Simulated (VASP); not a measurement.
# ZrSe3 (P2_1/m) in VASP: notebook

One crystal, ZrSe3, is run at these levels: PBE+D3(BJ), PBE; tasks: relaxation of cell and atoms.

All numbers are computed with VASP 6.6.1; they aren't measurements. Logs are shortened: lines on timing, memory, paths and dates and some standing lists are left out, and cuts for length are marked.

### Step 1. The structure

Symmetry: P2_1/m, No. 11, monoclinic system. Conventional cell: a = 5.351 Å, b = 3.721 Å, c = 9.329 Å, α = 90.00°, β = 97.20°, γ = 90.00°. Around Zr (site symmetry m) lie 8 Se at 2.72 to 2.85 Å. Se (site symmetry m) is surrounded by 4 Zr at 2.74 to 2.85 Å. Se (site symmetry m) is surrounded by 1 Se at 2.40 Å and 2 Zr at 2.72 Å. Around Se (site symmetry m) lie 1 Se at 2.40 Å and 2 Zr at 2.75 Å.

### Step 2. Relaxation of cell and atoms, PBE+D3(BJ)

INCAR reads:

```
SYSTEM = ZrSe3
PREC = Accurate
ENCUT = 600
EDIFF = 1E-7
ISMEAR = 0
SIGMA = 0.03
LREAL = .False.
LASPH = .True.
NELM = 80
ALGO = Normal
ISIF = 3
LWAVE = .False.
LCHARG = .False.
GGA = PE
IVDW = 12
IBRION = 2
NSW = 90
EDIFFG = -0.005
KPAR = 4
```

KPOINTS reads:

```
regular mesh
0
Gamma
  6 8 4
  0 0 0
```

POSCAR reads:

```
ZrSe3                                   
1.0
    5.3509403752      0.0000000000      0.0135778430
    0.0000000000      3.7206324484      0.0000000000
   -1.1921625238      0.0000000000      9.2529283325
  Zr              Se            
     2     6
Direct
     0.2850916977222266    0.2500000000000000    0.6612087152663249
     0.7149083022777737    0.7500000000000000    0.3387912847336751
     0.7630983973075087    0.2500000000000000    0.5562670483912788
     0.2369016026924911    0.7500000000000000    0.4437329516087212
     0.4472298627783008    0.2500000000000000    0.1702676497859079
     0.5527701372216993    0.7500000000000000    0.8297323502140923
     0.8933742525728293    0.2500000000000000    0.1598986939269497
     0.1066257474271708    0.7500000000000000    0.8401013060730504
```

Potentials or basis: VASP PAW PBE potentials, release 64 (Zr_sv, Se).

Run with:

```bash
$ cat potpaw_PBE.64/Zr_sv/POTCAR potpaw_PBE.64/Se/POTCAR > POTCAR
$ mpirun -np 4 vasp_std > vasp.out
```

OUTCAR:

```text
SYSTEM = ZrSe3
   PREC = Accurate
   ENCUT = 600
   EDIFF = 1E-7
   ISMEAR = 0
   LREAL = .False.
   LASPH = .True.
   NELM = 80
   ISIF = 3
   GGA = PE
   IVDW = 12
   IBRION = 2
   NSW = 90
   EDIFFG = -0.005
 IVDW          = 12

 ion  position               nearest neighbor table
   1  0.285  0.250  0.661-   6 2.72   6 2.72   4 2.74   4 2.74   8 2.75   8 2.75   3 2.84   3 2.85

   2  0.715  0.750  0.339-   5 2.72   5 2.72   3 2.74   3 2.74   7 2.75   7 2.75   4 2.84   4 2.85

   3  0.763  0.250  0.556-   2 2.74   2 2.74   1 2.84   1 2.85
   4  0.237  0.750  0.444-   1 2.74   1 2.74   2 2.84   2 2.85
   5  0.447  0.250  0.170-   7 2.40   2 2.72   2 2.72
   6  0.553  0.750  0.830-   8 2.40   1 2.72   1 2.72
   7  0.893  0.250  0.160-   5 2.40   2 2.75   2 2.75
   8  0.107  0.750  0.840-   6 2.40   1 2.75   1 2.75

  LATTYP: Found a simple monoclinic cell.
 ALAT       =     5.3509576018
 B/A-ratio  =     0.6953208613
 C/A-ratio  =     1.7435033152
 COS(beta)  =    -0.1252683134

  Lattice vectors:

 A1 = (   5.3509403752,   0.0000000000,   0.0135778430)
 A2 = (   0.0000000000,   3.7206324484,   0.0000000000)
 A3 = (  -1.1921625238,   0.0000000000,   9.2529283325)

Analysis of symmetry for initial positions (statically):
=====================================================================
 Subroutine PRICEL returns:
 Original cell was already a primitive cell.

 Routine SETGRP: Setting up the symmetry group for a
 simple monoclinic supercell.

 Subroutine GETGRP returns: Found  4 space group operations
 (whereof  2 operations were pure point group operations)
 out of a pool of  4 trial point group operations.

The static configuration has the point symmetry S_2 .
 The point group associated with its full space group is C_2h.

Analysis of symmetry for dynamics (positions and initial velocities):
=====================================================================
 Subroutine PRICEL returns:
 Original cell was already a primitive cell.

 Routine SETGRP: Setting up the symmetry group for a
[... 191 lines left out ...]
     5.350940375  0.000000000  0.013577843     0.186821961  0.000000000  0.024070449
     0.000000000  3.720632448  0.000000000     0.000000000  0.268771510  0.000000000
    -1.192162524  0.000000000  9.252928332    -0.000274144  0.000000000  0.108038573

 POSITION                                       TOTAL-FORCE (eV/Angst)
 -----------------------------------------------------------------------------------
      0.73724      0.93016      6.12199         0.000420     -0.000000     -0.001365
      3.42154      2.79047      3.14452        -0.000420      0.000000      0.001365
      3.42013      0.93016      5.15746        -0.003416      0.000000      0.004585
      0.73864      2.79047      4.10905         0.003416      0.000000     -0.004585
      2.19011      0.93016      1.58155         0.000947     -0.000000      0.003926
      1.96866      2.79047      7.68496        -0.000947      0.000000     -0.003926
      4.58977      0.93016      1.49166         0.000742      0.000000      0.001299
     -0.43099      2.79047      7.77484        -0.000742     -0.000000     -0.001299
 -----------------------------------------------------------------------------------
    total drift:                                0.000000      0.000000     -0.000000

  FREE ENERGIE OF THE ION-ELECTRON SYSTEM (eV)
  ---------------------------------------------------
  free  energy   TOTEN  =       -49.7659769756 eV

  energy  without entropy=      -49.7649566158  energy(sigma->0) =      -49.76546680

--------------------------------------- Ionic step        2  -------------------------------------------

 number of electron      59.9999998 magnetization

 Free energy of the ion-electron system (eV)
  ---------------------------------------------------
  ext. energy  EPLUGINS =         0.00000000
  ---------------------------------------------------
  free energy    TOTEN  =       -46.43184915 eV

  energy without entropy =      -46.43082887  energy(sigma->0) =      -46.43133901

 E-fermi :   5.1408     XC(G=0):  -9.9674

 val. band max:        5.1348486358   @ k =   0.5000   0.2500  -0.0000
 cond. band min:       5.1457097374   @ k =   0.0000   0.0000   0.2500
 fundamental gap:      0.0108611016
 Fermi energy:         5.1407519176

 k-point     1 :       0.0000    0.0000    0.0000
  band No.  band energies     occupation
      1     -43.9939      2.00000
      2     -43.9923      2.00000
      3     -22.1232      2.00000
      4     -22.0948      2.00000
      5     -22.0159      2.00000
      6     -22.0100      2.00000
[... 925 lines left out ...]
     35       7.1755      0.00000
     36       7.2415      0.00000

 [... further k-points ...]

------------------------ aborting loop because EDIFF is reached ----------------------------------------

 Edisp (eV)   -3.33413

 E8    (eV) :    -1.4727

  FORCE on cell =-STRESS in cart. coord.  units (eV):
  Direction    XX          YY          ZZ          XY          YZ          ZX
  --------------------------------------------------------------------------------------
  -------------------------------------------------------------------------------------
  Total       0.02254     0.00679     0.01111     0.00000     0.00000     0.00019
  in kB       0.19604     0.05903     0.09665     0.00000     0.00000     0.00162
  external pressure =        0.12 kB  Pullay stress =        0.00 kB

 VOLUME and BASIS-vectors are now :
 -----------------------------------------------------------------------------
  energy-cutoff  :      600.00
  volume of cell :      184.23
      direct lattice vectors                 reciprocal lattice vectors
     5.349990777  0.000000000  0.013482518     0.186855541  0.000000000  0.024073875
     0.000000000  3.720422238  0.000000000     0.000000000  0.268786696  0.000000000
    -1.192115791  0.000000000  9.252911880    -0.000272269  0.000000000  0.108039008

 POSITION                                       TOTAL-FORCE (eV/Angst)
 -----------------------------------------------------------------------------------
      0.73702      0.93011      6.12188        -0.001161     -0.000000     -0.002541
      3.42085      2.79032      3.14451         0.001161      0.000000      0.002541
      3.41927      0.93011      5.15760        -0.001761      0.000000      0.002478
      0.73861      2.79032      4.10879         0.001761      0.000000     -0.002478
      2.18974      0.93011      1.58169        -0.003852      0.000000      0.001806
      1.96813      2.79032      7.68470         0.003852      0.000000     -0.001806
      4.58896      0.93011      1.49164         0.004417      0.000000      0.000018
     -0.43109      2.79032      7.77476        -0.004417     -0.000000     -0.000018
 -----------------------------------------------------------------------------------
    total drift:                               -0.000000      0.000000      0.000000

  FREE ENERGIE OF THE ION-ELECTRON SYSTEM (eV)
  ---------------------------------------------------
  free  energy   TOTEN  =       -49.7659826823 eV

  energy  without entropy=      -49.7649623975  energy(sigma->0) =      -49.76547254

 reached required accuracy - stopping structural energy minimisation
```

It took 4.1 min on 4 MPI ranks of AMD EPYC 7R43 (Zen 3), shared host; peak memory 0.64 GiB.

What came out:

```
Free energy                            : -49.7660 eV
Relaxed volume                         : 23.03 Å³/atom
Relaxed cell                           : a = 5.350 Å, b = 3.720 Å, c = 9.329 Å, α = 90.00°, β = 97.20°, γ = 90.00°
Space group after relaxing (to 0.05 Å) : P2_1/m (No. 11)
Energy gained by relaxing              : 0.0 meV/atom
Ionic steps                            : 2
Pressure after relaxing                : 0.0 GPa
Largest force after relaxing           : 0.004 eV/Å
Band gap on the k mesh                 : none (metal or under the smearing width)
Dispersion energy per atom             : -0.417 eV
```

Forces in eV/Å, atoms in the order of the input:
```
Zr  -0.001  0.000 -0.003
Zr   0.001  0.000  0.003
Se  -0.002  0.000  0.002
Se   0.002  0.000 -0.002
Se  -0.004  0.000  0.002
Se   0.004  0.000 -0.002
Se   0.004  0.000  0.000
Se  -0.004  0.000  0.000
```

Final structure:
```
Zr Se
1.0
     5.34999    0.00000    0.01348
     0.00000    3.72042    0.00000
    -1.19212    0.00000    9.25291
Zr Se
2 6
Direct
  0.28509 0.25000 0.66120
  0.71491 0.75000 0.33880
  0.76307 0.25000 0.55629
  0.23693 0.75000 0.44371
  0.44724 0.25000 0.17029
  0.55276 0.75000 0.82971
  0.89338 0.25000 0.15991
  0.10662 0.75000 0.84009
```

Levels at points of the mesh, in eV from the Fermi level:
```tsv
k point	band 28	band 29	band 30	band 31	band 32	band 33
(0.00, 0.00, 0.00)	-0.64	-0.24	0.06	0.65	1.01	2.69
(0.50, 0.00, 0.00)	-0.72	-0.43	-0.32	0.03	0.40	1.14
(0.00, 0.50, 0.00)	-1.67	-1.31	-1.31	2.30	2.30	2.89
(0.50, 0.50, 0.00)	-1.93	-1.44	-1.44	0.20	0.20	2.41
(0.00, 0.00, 0.50)	-0.66	-0.30	-0.06	0.46	1.20	2.74
(0.50, 0.00, 0.50)	-0.99	-0.53	-0.49	0.07	0.23	1.13
(0.00, 0.50, 0.50)	-1.95	-1.29	-1.29	2.35	2.35	2.90
(0.50, 0.50, 0.50)	-1.70	-1.51	-1.51	0.21	0.21	2.51
```

### Step 3. Relaxation of cell and atoms, PBE

This run uses another cell than the first one, of 23.74 Å³/atom, 1.031 times its volume.

INCAR reads:

```
ALGO = Normal
EDIFF = 1E-6
EDIFFG = -0.01
ENCUT = 600
GGA = PE
IBRION = 2
ISIF = 3
ISMEAR = 0
KPAR = 4
LASPH = T
LCHARG = F
LREAL = F
LWAVE = F
NELM = 80
NSW = 90
PREC = Accurate
SIGMA = 0.03
```

KPOINTS reads:

```
k-points
0
Gamma
  6 8 4
```

POSCAR reads:

```
ZrSe3
1.0
    5.4109000000      0.0000000000      0.0000000000
    0.0000000000      3.7488000000      0.0000000000
   -1.2294209091      0.0000000000      9.3636349901
Zr Se
2 6
Direct
    0.2850000000      0.2500000000      0.6560000000
    0.7150000000      0.7500000000      0.3440000000
    0.7620000000      0.2500000000      0.5540000000
    0.2380000000      0.7500000000      0.4460000000
    0.4560000000      0.2500000000      0.1740000000
    0.5440000000      0.7500000000      0.8260000000
    0.8880000000      0.2500000000      0.1690000000
    0.1120000000      0.7500000000      0.8310000000
```

Potentials or basis: VASP PAW PBE potentials, release 64 (Zr_sv, Se).

Run with:

```bash
$ cat potpaw_PBE.64/Zr_sv/POTCAR potpaw_PBE.64/Se/POTCAR > POTCAR
$ mpirun -np 4 vasp_std > vasp.out
```

OUTCAR:

```text
EDIFF = 1E-6
   EDIFFG = -0.01
   ENCUT = 600
   GGA = PE
   IBRION = 2
   ISIF = 3
   ISMEAR = 0
   LASPH = T
   LREAL = F
   NELM = 80
   NSW = 90
   PREC = Accurate

 ion  position               nearest neighbor table
   1  0.285  0.250  0.656-   4 2.72   4 2.72   6 2.73   6 2.73   8 2.74   8 2.74   3 2.87   3 2.87

   2  0.715  0.750  0.344-   3 2.72   3 2.72   5 2.73   5 2.73   7 2.74   7 2.74   4 2.87   4 2.87

   3  0.762  0.250  0.554-   2 2.72   2 2.72   1 2.87   1 2.87
   4  0.238  0.750  0.446-   1 2.72   1 2.72   2 2.87   2 2.87
   5  0.456  0.250  0.174-   7 2.34   2 2.73   2 2.73
   6  0.544  0.750  0.826-   8 2.34   1 2.73   1 2.73
   7  0.888  0.250  0.169-   5 2.34   2 2.74   2 2.74
   8  0.112  0.750  0.831-   6 2.34   1 2.74   1 2.74

  LATTYP: Found a simple monoclinic cell.
 ALAT       =     5.4109000000
 B/A-ratio  =     0.6928237447
 C/A-ratio  =     1.7453658356
 COS(beta)  =    -0.1301801047

  Lattice vectors:

 A1 = (   5.4109000000,   0.0000000000,   0.0000000000)
 A2 = (   0.0000000000,   3.7488000000,   0.0000000000)
 A3 = (  -1.2294209091,   0.0000000000,   9.3636349901)

Analysis of symmetry for initial positions (statically):
=====================================================================
 Subroutine PRICEL returns:
 Original cell was already a primitive cell.

 Routine SETGRP: Setting up the symmetry group for a
 simple monoclinic supercell.

 Subroutine GETGRP returns: Found  4 space group operations
 (whereof  2 operations were pure point group operations)
 out of a pool of  4 trial point group operations.
[... 300 lines left out ...]
  free  energy   TOTEN  =       -46.5629354368 eV

  energy  without entropy=      -46.5629354368  energy(sigma->0) =      -46.56293544

 E-fermi :   4.2804     XC(G=0):  -9.4215

 val. band max:        4.0614610681   @ k =   0.0000   0.0000   0.0000
 cond. band min:       4.5395139408   @ k =   0.5000   0.0000  -0.0000
 fundamental gap:      0.4780528727
 Fermi energy:         4.2803851212

 k-point     1 :       0.0000    0.0000    0.0000
  band No.  band energies     occupation
      1     -45.0727      2.00000
      2     -45.0714      2.00000
      3     -23.1735      2.00000
      4     -23.1507      2.00000
      5     -23.0773      2.00000
      6     -23.0721      2.00000
[... 925 lines left out ...]
     35       6.1765      0.00000
     36       6.2329      0.00000

 [... further k-points ...]

[... ionic steps 4 to 42 ...]

--------------------------------------- Ionic step       43  -------------------------------------------

 number of electron      59.9999995 magnetization

------------------------ aborting loop because EDIFF is reached ----------------------------------------
[... 79 lines left out ...]
--------------------------------------- Ionic step       45  -------------------------------------------

 number of electron      59.9999995 magnetization

 Free energy of the ion-electron system (eV)
  ---------------------------------------------------
  ext. energy  EPLUGINS =         0.00000000
  ---------------------------------------------------
  free energy    TOTEN  =       -46.61558738 eV

  energy without entropy =      -46.61558738  energy(sigma->0) =      -46.61558738

 E-fermi :   3.9507     XC(G=0):  -9.1733

 val. band max:        3.7576348383   @ k =   0.0000   0.0000   0.0000
 cond. band min:       4.1836987878   @ k =   0.5000   0.0000   0.5000
 fundamental gap:      0.4260639494
 Fermi energy:         3.9507445038

 k-point     1 :       0.0000    0.0000    0.0000
  band No.  band energies     occupation
      1     -45.4091      2.00000
      2     -45.4078      2.00000
      3     -23.5087      2.00000
      4     -23.4864      2.00000
      5     -23.4139      2.00000
      6     -23.4088      2.00000
[... 962 lines left out ...]
  FREE ENERGIE OF THE ION-ELECTRON SYSTEM (eV)
  ---------------------------------------------------
  free  energy   TOTEN  =       -46.6155873826 eV

  energy  without entropy=      -46.6155873826  energy(sigma->0) =      -46.61558738

 reached required accuracy - stopping structural energy minimisation
```

OSZICAR:

```text
N       E                     dE             d eps       ncg     rms          rms(c)
DAV:   1     0.517248882523E+03    0.51725E+03   -0.30609E+04  5040   0.169E+03
DAV:   2     0.827097957833E+00   -0.51642E+03   -0.50643E+03  6068   0.370E+02
DAV:   3    -0.458490987076E+02   -0.46676E+02   -0.45982E+02  7368   0.962E+01
DAV:   4    -0.489891787500E+02   -0.31401E+01   -0.31348E+01  8592   0.215E+01
[... 367 lines left out ...]
       N       E                     dE             d eps       ncg     rms          rms(c)
DAV:   1    -0.466156169219E+02   -0.45079E-04   -0.47723E-03  5040   0.416E-01    0.414E-02
DAV:   2    -0.466155963209E+02    0.20601E-04   -0.19593E-04  6392   0.828E-02    0.193E-02
DAV:   3    -0.466155882715E+02    0.80494E-05   -0.26212E-05  7080   0.260E-02    0.833E-03
DAV:   4    -0.466155873826E+02    0.88894E-06   -0.39818E-06  5152   0.699E-03
  45 F= -.46615587E+02 E0= -.46615587E+02  d E =-.160957E-04
```

Wall time 29 min (4 MPI ranks of Intel Xeon 6975P-C (Granite Rapids), shared host); peak memory 0.69 GiB.

What came out:

| Property | Result |
| --- | --- |
| Free energy | -46.6156 eV |
| Relaxed volume | 26.31 Å³/atom |
| Relaxed cell | a = 5.486 Å, b = 3.782 Å, c = 10.226 Å, α = 90.00°, β = 97.18°, γ = 90.00° |
| Space group after relaxing (to 0.05 Å) | P2_1/m (No. 11) |
| Energy gained by relaxing | 15.0 meV/atom |
| Ionic steps | 45 |
| Pressure after relaxing | 0.0 GPa |
| Largest force after relaxing | 0.007 eV/Å |
| Band gap on the k mesh | 0.43 eV, indirect (least direct gap 0.62 eV) |

Forces in eV/Å, atoms in the order of the input:
```
Zr  -0.001  0.000  0.002
Zr   0.001  0.000 -0.002
Se  -0.001  0.000 -0.004
Se   0.001  0.000  0.004
Se   0.004  0.000  0.006
Se  -0.004  0.000 -0.006
Se  -0.003  0.000  0.004
Se   0.003  0.000 -0.004
```

Step by step:
| step | energy change (eV) | largest force (eV/Å) | pressure (GPa) | volume (Å³) |
| --- | --- | --- | --- | --- |
| 1 | 0.0000 | 0.4594 | 3.21 | 189.94 |
| 3 | -0.0670 | 0.2026 | 0.16 | 195.79 |
| 5 | -0.0747 | 0.1162 | -0.02 | 197.31 |
| 7 | -0.0845 | 0.1835 | 0.21 | 198.69 |
| 9 | -0.0936 | 0.1506 | -0.46 | 201.76 |
| 11 | -0.1007 | 0.1005 | -0.16 | 202.34 |
| 13 | -0.1024 | 0.1309 | 0.08 | 202.79 |
| 15 | -0.1110 | 0.0773 | 0.17 | 204.25 |
| 17 | -0.1166 | 0.0994 | -0.23 | 208.62 |
| 19 | -0.1179 | 0.0439 | -0.01 | 208.45 |
| 21 | -0.1184 | 0.0187 | 0.02 | 208.69 |
| 23 | -0.1184 | 0.0194 | 0.03 | 208.76 |
| 25 | -0.1186 | 0.0304 | -0.05 | 209.20 |
| 27 | -0.1187 | 0.0254 | 0.02 | 209.22 |
| 29 | -0.1190 | 0.0208 | 0.01 | 209.47 |
| 31 | -0.1190 | 0.0318 | -0.01 | 209.58 |
| 33 | -0.1194 | 0.0162 | 0.00 | 209.82 |
| 35 | -0.1195 | 0.0263 | -0.01 | 210.03 |
| 37 | -0.1196 | 0.0176 | 0.05 | 210.06 |
| 39 | -0.1197 | 0.0163 | -0.01 | 210.53 |
| 41 | -0.1197 | 0.0121 | -0.01 | 210.41 |
| 43 | -0.1197 | 0.0116 | 0.02 | 210.38 |
| 45 | -0.1197 | 0.0071 | 0.00 | 210.47 |

Final structure:
```
Zr Se
1.0
     5.48566    0.00000   -0.00813
     0.00000    3.78168    0.00000
    -1.26240    0.00000   10.14739
Zr Se
2 6
Cartesian
  0.7429 0.9454 6.5555
  3.4804 2.8363 3.5838
  3.4839 0.9454 5.5833
  0.7394 2.8363 4.5560
  2.2910 0.9454 1.9528
  1.9322 2.8363 8.1864
  4.6687 0.9454 1.9551
  -0.4455 2.8363 8.1842
```

Levels at points of the mesh, in eV from the valence-band top:
```tsv
k point	band 27	band 28	band 29	band 30	band 31	band 32	band 33	band 34
(0.00, 0.00, 0.00)	-0.66	-0.56	-0.09	0.00	0.74	1.10	2.63	2.75
(0.50, 0.00, 0.00)	-0.98	-0.78	-0.34	-0.33	0.48	0.56	1.20	1.29
(0.00, 0.50, 0.00)	-1.70	-1.70	-1.08	-1.08	2.40	2.40	2.80	2.80
(0.50, 0.50, 0.00)	-1.69	-1.69	-1.33	-1.33	0.60	0.60	2.48	2.48
(0.00, 0.00, 0.50)	-0.65	-0.56	-0.10	-0.03	0.60	1.27	2.62	2.75
(0.50, 0.00, 0.50)	-1.21	-0.99	-0.37	-0.36	0.43	0.53	1.23	1.30
(0.00, 0.50, 0.50)	-1.78	-1.78	-1.08	-1.08	2.41	2.41	2.80	2.80
(0.50, 0.50, 0.50)	-1.64	-1.64	-1.36	-1.36	0.60	0.60	2.52	2.52
```

Caveat: this functional lacks dispersion, which binds the layers, so the pressure and a relaxed spacing across them are unreliable; the volume moved by +11 % from the deposited cell, more than functionals usually miss.
